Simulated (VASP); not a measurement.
Write the native input for VASP 6.6.1 that does the following.

```yaml
Task: single point
Functional: PBE
Potentials_or_basis: VASP PAW PBE potentials, release 64 (Cu, Cr_pv, O)
Cutoff: 520 eV
k_mesh: 10 × 10 × 10
Occupations: fermi-dirac, width 0.05 eV
Spin: collinear spin, ferromagnetic start
Starting_moments: "[2.1, 4.5, 0.0, 0.0] μB"
Further_INCAR_settings: ALGO = Normal; EDIFF = 1e-06
```

The structure of CrCuO2 lies in POSCAR:

```
CrCuO2
1.0
    1.4867000000      0.8583466452      5.7000000000
   -1.4867000000      0.8583466452      5.7000000000
    0.0000000000     -1.7166932904      5.7000000000
Cu Cr O
1 1 2
Direct
    0.0000000000      0.0000000000      0.0000000000
    0.5000000000      0.5000000000      0.5000000000
    0.8920800000      0.8920800000      0.8920800000
    0.1079200000      0.1079200000      0.1079200000
```

These files were run (other wordings do the same):

INCAR

```
SYSTEM = CrCuO2
  PREC = Accurate
  ENCUT = 520
  EDIFF = 1E-6
  ISMEAR = -1
  SIGMA = 0.05
  LREAL = .False.
  LASPH = .True.
  NELM = 150
  ALGO = Normal
  ISIF = 2
  LWAVE = .False.
  LCHARG = .False.
  ISPIN = 2
  MAGMOM = 2.1 4.5 0 0
  LORBIT = 11
  LMAXMIX = 4
  GGA = PE
```

KPOINTS

```
Automatic mesh
0
Gamma
  10 10 10
  0 0 0
```

Potentials or basis: VASP PAW PBE potentials, release 64 (Cu, Cr_pv, O).

The run is started by

```sh
$ cat potpaw_PBE.64/Cu/POTCAR potpaw_PBE.64/Cr_pv/POTCAR potpaw_PBE.64/O/POTCAR > POTCAR
$ mpirun -np 1 vasp_std > vasp.out
```

Results of the run:

```yaml
Pressure: 4.9 GPa
Largest_force: 0.045 eV/Å
Band_gap_on_the_k_mesh: 1.10 eV, indirect (least direct gap 1.27 eV)
Net_moment: 3.00 μB per cell
Site_moments: Cu +0.03; Cr +2.83; O -0.00 μB
Valence_electrons_inside_the_program's_atomic_spheres: Cu 9.96; Cr 10.74; O 5.06
```

Caveat: only a ferromagnetic start was run, and an antiferromagnetic order may lie lower in energy.

It took 13 min on 1 thread of Intel(R) Xeon(R) Platinum 8488C (Sapphire Rapids), on a shared host, peak memory 0.55 GiB.
